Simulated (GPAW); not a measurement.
# Ta2O5 (Pmmm) in GPAW: single point with LDA

Aim: the single point of Ta2O5 with LDA.

Everything below comes from runs of GPAW 26.7.0. Logs are shortened: lines on timing, memory, paths and dates and some standing lists are left out, and cuts for length are marked. The log counts tension as positive stress, the text compression.

### Step 1. The crystal as given

The structure is orthorhombic, space group Pmmm (No. 47). The conventional cell has a = 3.677 Å, b = 3.897 Å, c = 6.217 Å, α = 90.00°, β = 90.00°, γ = 90.00°. Around Ta (site symmetry mmm) lie 6 O at 1.84 to 1.98 Å. Ta (site symmetry mmm) is surrounded by 6 O at 1.95 to 2.16 Å. O (site symmetry mmm) has 2 Ta at 1.95 Å as nearest neighbours. Around O (site symmetry mmm) lie 2 Ta at 1.84 Å. O (site symmetry mmm) has 2 Ta at 1.95 Å as nearest neighbours. O (site symmetry mm2) is surrounded by 3 Ta at 1.98 to 2.16 Å and 1 O at 2.25 Å.

### Step 2. Single point, LDA

Input file run.py:

```python
from ase import Atoms
from ase.dft.bandgap import bandgap
from ase.io import write
from ase.units import GPa
from gpaw import GPAW, PW

atoms = Atoms(['Ta', 'Ta', 'O', 'O', 'O', 'O', 'O'],
              cell=[[3.677, 0.0, 0.0],
                    [0.0, 3.897, 0.0],
                    [0.0, 0.0, 6.217]],
              scaled_positions=[[0.0, 0.0, 0.0],
                                [0.5, 0.0, 0.5],
                                [0.0, 0.5, 0.0],
                                [0.5, 0.0, 0.0],
                                [0.5, 0.5, 0.5],
                                [0.0, 0.0, 0.681],
                                [0.0, 0.0, 0.319]],
              pbc=True)

calc = GPAW(mode=PW(550),
            xc='LDA',
            kpts={'size': (5, 5, 3), 'gamma': True},
            occupations={'name': 'fermi-dirac', 'width': 0.05},
            nbands=49,
            maxiter=120,
            txt='gpaw.txt')
atoms.calc = calc
energy = atoms.get_potential_energy()
forces = atoms.get_forces()
stress = atoms.get_stress()
calc.write('gs.gpw')
write('result.traj', atoms)
print(f'Energy: {energy:.6f} eV')
print('Forces (eV/A):')
print(forces.round(4))
print('Stress (GPa):', (stress / GPa).round(3))
print('Fermi level:', round(calc.get_fermi_level(), 4), 'eV')
print(f'Gap: {bandgap(calc)[0]:.4f} eV, direct: {bandgap(calc, direct=True)[0]:.4f} eV')
```

Potentials or basis: the program's PAW data sets (release 1.2.1) made for this functional, pw.

Launch:

```sh
$ OMP_NUM_THREADS=1 python run.py
```

gpaw.txt:

```text
__  _  _
 | _ |_)|_||  |
 |__||  | ||/\| - 26.7.0

Input parameters:
  mode=PW(ecut=550.0),
  kpts=MonkhorstPack(size=(5, 5, 3), gamma=True),
  maxiter=120,
  nbands=49,
  occupations=Occupations(name='fermi-dirac', width=0.05),
  xc=XC(name='LDA')

Diagonalizing LCAO Hamiltonian
Converting LCAO to pw mode
   .--------.
  /|        |
 * |        |
 | |        |
 | |        |
 O |   O    |
 | |  Ta    |
 O |        |
 | .--------.
 |O        /
 Ta---O---*

Atoms  # Å, Bohr magnetons
|   | symbol |        x |        y |        z |    initial magnetic moments |
|---|--------|----------|----------|----------|-----------------------------|
| 0 |     Ta | 0.000000 | 0.000000 | 0.000000 | ( 0.0000,  0.0000,  0.0000) |
| 1 |     Ta | 1.838500 | 0.000000 | 3.108500 | ( 0.0000,  0.0000,  0.0000) |
| 2 |      O | 0.000000 | 1.948500 | 0.000000 | ( 0.0000,  0.0000,  0.0000) |
| 3 |      O | 1.838500 | 0.000000 | 0.000000 | ( 0.0000,  0.0000,  0.0000) |
| 4 |      O | 1.838500 | 1.948500 | 3.108500 | ( 0.0000,  0.0000,  0.0000) |
| 5 |      O | 0.000000 | 0.000000 | 4.233777 | ( 0.0000,  0.0000,  0.0000) |
| 6 |      O | 0.000000 | 0.000000 | 1.983223 | ( 0.0000,  0.0000,  0.0000) |

Unit cell  # Å
| periodic |        x |        y |        z |  lengths |    angles |
|----------|----------|----------|----------|----------|-----------|
|      yes | 3.677000 | 0.000000 | 0.000000 | 3.677000 | 90.000000 |
|      yes | 0.000000 | 3.897000 | 0.000000 | 3.897000 | 90.000000 |
|      yes | 0.000000 | 0.000000 | 6.217000 | 6.217000 | 90.000000 |

Number of symmetries: 8
Symmetry operations  # r_c * U_cc + t_c -> r_c
|   | kind |            matrix            |
|---|------|------------------------------|
| 0 |  E   |  1, 0, 0,  0, 1, 0,  0, 0, 1 |
| 1 |  σ   |  1, 0, 0,  0, 1, 0,  0, 0,-1 |
| 2 |  σ   |  1, 0, 0,  0,-1, 0,  0, 0, 1 |
| 3 |  C2  |  1, 0, 0,  0,-1, 0,  0, 0,-1 |
| 4 |  σ   | -1, 0, 0,  0, 1, 0,  0, 0, 1 |
| 5 |  C2  | -1, 0, 0,  0, 1, 0,  0, 0,-1 |
| 6 |  C2  | -1, 0, 0,  0,-1, 0,  0, 0, 1 |
| 7 |  i   | -1, 0, 0,  0,-1, 0,  0, 0,-1 |

BZ-sampling:
  Number of BZ points: 75
  Number of IBZ points: 18

  Monkhorst-Pack size: [5, 5, 3]
  Monkhorst-Pack shift: [0, 0, 0]

K-points  # in reciprocal-cell coordinates
|     |                                coordinates |     weight |
|-----|--------------------------------------------|------------|
|   0 | (  0.00000000,   0.00000000,   0.00000000) | 0.01333333 |
|   1 | (  0.00000000,   0.00000000,   0.33333333) | 0.02666667 |
|   2 | (  0.00000000,   0.20000000,   0.00000000) | 0.02666667 |
|   3 | (  0.00000000,   0.20000000,   0.33333333) | 0.05333333 |
|   4 | (  0.00000000,   0.40000000,   0.00000000) | 0.02666667 |
|   5 | (  0.00000000,   0.40000000,   0.33333333) | 0.05333333 |
|   6 | (  0.20000000,   0.00000000,   0.00000000) | 0.02666667 |
|   7 | (  0.20000000,   0.00000000,   0.33333333) | 0.05333333 |
|   8 | (  0.20000000,   0.20000000,   0.00000000) | 0.05333333 |
|   9 | (  0.20000000,   0.20000000,   0.33333333) | 0.10666667 |
| ... |                                            |            |
|  17 | (  0.40000000,   0.40000000,   0.33333333) | 0.10666667 |

Plane wave coefficients: 2628
Cutoff: 550.0 eV

Spin-components: 1 (collinear spins)
Bands:           49
Projectors:      37
Spin-degeneracy: 2
Datatype:        complex128

Parallelization:
  kpt:    1
  domain: 1
  band:   1

Density:
  Valence electrons: 56.0
  Components: 1
  Grid points: [20 24 35]
  Charge: 0.0  # |e|

Potential:
  Grid points: [20 24 35]

species:
  Ta:
    name:    Tantalum
    Z:       73.0
    valence: 13
    core:    60
    charge:  0.0  # [|e|]
    compensation charges:
      type: gauss
      rc: 0.42  # [Å]
      lmax: 2
    cutoffs:
      filter: 2.36  # [Å]
      core: 3.45  # [Å]
    projectors
    | kind |    occ | energy [eV] | rcut [Å] |
    |------|--------|-------------|----------|
    |   5s |  2.000 |     -72.979 |    1.365 |
    |   6s |  2.000 |      -5.599 |    1.365 |
    |   5p |  6.000 |     -39.590 |    1.349 |
    |   6p |  0.000 |      -1.483 |    1.349 |
    |   5d |  3.000 |      -3.794 |    1.307 |
    |    d |        |      23.417 |    1.307 |

    Using partial waves for Ta as LCAO basis

  O:
    name:    Oxygen
    Z:       8.0
    valence: 6
    core:    2
    charge:  0.0  # [|e|]
    compensation charges:
      type: gauss
      rc: 0.21  # [Å]
      lmax: 2
    cutoffs:
      filter: 1.17  # [Å]
      core: 0.83  # [Å]
    projectors
    | kind |    occ | energy [eV] | rcut [Å] |
    |------|--------|-------------|----------|
    |   2s |  2.000 |     -23.752 |    0.688 |
    |   2p |  4.000 |      -9.195 |    0.598 |
    |    s |        |       3.459 |    0.688 |
    |    p |        |      18.016 |    0.598 |
    |    d |        |       0.000 |    0.619 |

    Using partial waves for O as LCAO basis

Reference energy: -857984.179505  # eV

eigensolver:
  PPCG
  Converge bands: occupied
  niter=2

density mixing:
  MSR1-Mixer
  Pratt-step length: 0.05
  Maximum mixing coefficient: 0.75
  Old densities: 10
  SVD Regularization: 0.005
  Good broyden scale: 1.0
  Trust region scale: 1.0
  Backstep threshold: 4.0
  History deletion threshold: 6.0
  Fourier metric: weight=20.0, sigma=0.015

occupation numbers:
  Fermi-Dirac:
    width: 0.0500  # eV

poisson solver:
  ecut: 4400.0  # eV

xc functional:
  name: None

convergence criteria:
- Maximum [total energy] change in last 3 cyles: 0.0005 eV / valence electron
- Maximum integral of absolute [dens]ity change: 0.0001 electrons / valence electron
- Maximum integral of absolute [eigenst]ate change: 4e-08 eV^2 / valence electron
maximum number of iterations: 120

SCF iterations
|iter     | |      energy | eigst |  dens |
|---------|-|-------------|-------|-------|
|iter:   1| |  -80.092327 | +0.14 |       |
|iter:   2| |  -76.880218 | -1.65 | -0.77 |
|iter:   3| |  -68.903064 | -0.75 | -0.83 |
|iter:   4| |  -68.938459 | -1.73 | -1.42 |
|iter:   5| |  -68.637202 | -2.40 | -1.56 |
|iter:   6| |  -68.611276 | -2.79 | -1.83 |
|iter:   7| |  -68.590640 | -3.45 | -2.09 |
|iter:   8| |  -68.589578c| -4.60 | -2.71 |
|iter:   9| |  -68.589498c| -5.09 | -2.97 |
|iter:  10| |  -68.588979c| -5.58 | -3.25 |
|iter:  11| |  -68.588937c| -6.60 | -3.99 |
|iter:  12| |  -68.588940c| -7.83c| -4.37c|

Converged in 12 steps
Energy contributions relative to reference atoms: (reference = -857984.179505)

Energy contributions:
  Kinetic:          50.323630
  Coulomb:         -61.117438
  Zero:              0.284088
  External:          0.000000
  Xc:              -58.077949
  Entropy:          -0.002544
  Spinorbit:         0.000000
  ----------------------------
  Free energy:     -68.590212
  Extrapolated:    -68.588940

dipole moment: (-44.245386, -61.055475, -57.368641)  # |e|*Ang

Fermi level: 5.469
Eigenvalues  # (at kpt = [0.000, 0.000, 0.000])
| band index |      eig [eV] | occ [0-2] |
|------------|---------------|-----------|
|          0 |       -64.544 |     2.000 |
|        ... |               |           |
|         20 |         2.565 |     2.000 |
|         21 |         3.009 |     2.000 |
|         22 |         3.159 |     2.000 |
|         23 |         3.448 |     2.000 |
|         24 |         3.817 |     2.000 |
|         25 |         4.480 |     2.000 |
[... 8 lines left out ...]
|         34 |        10.377 |     0.000 |
|         35 |        11.191 |     0.000 |
|        ... |               |           |
|         48 |        22.984 |     0.000 |

Gap: 0.359 eV
Transition (v -> c):
  (s=0, k=17, n=27, [0.40, 0.40, 0.33]) -> (s=0, k=0, n=28, [0.00, 0.00, 0.00])
Direct/indirect transitions are different
Direct gap: 0.515 eV
Transition at: (s=0, k=16, n=27, [0.40, 0.40, 0.00])

Forces  # eV/Ang
|        x |       y |        z |
|----------|---------|----------|
|  0.00000 | 0.00000 |  0.00000 |  # Ta   0
| -0.00000 | 0.00000 |  0.00000 |  # Ta   1
|  0.00000 | 0.00000 |  0.00000 |  # O    2
|  0.00000 | 0.00000 |  0.00000 |  # O    3
|  0.00000 | 0.00000 |  0.00000 |  # O    4
|  0.00000 | 0.00000 | -0.71865 |  # O    5
|  0.00000 | 0.00000 |  0.71865 |  # O    6

Stress tensor  # eV/Ang^3
|        x |        y |        z |
|----------|----------|----------|
| 0.092809 | 0.000000 | 0.000000 |
| 0.000000 | 0.148439 | 0.000000 |
| 0.000000 | 0.000000 | 0.024978 |

# Writing to gs.gpw (mode='')
```

Wall time 58 s (1 thread of Arm Neoverse V1, shared host); peak memory 0.21 GiB.

These settings aren't checked as converged: the numbers below hold their error.

What came out:

```
Free energy            : -68.5902 eV
Pressure               : -14.2 GPa
Largest force          : 0.719 eV/Å
Band gap on the k mesh : 0.36 eV, indirect (least direct gap 0.52 eV)
```

Caveat: the cutoff is short for stress and forces, so pressures can be off by a GPa or more; spin-orbit coupling is left out, which moves the levels of the heavy elements; an odd mesh through Γ misses points on the zone boundary, where band edges often lie.
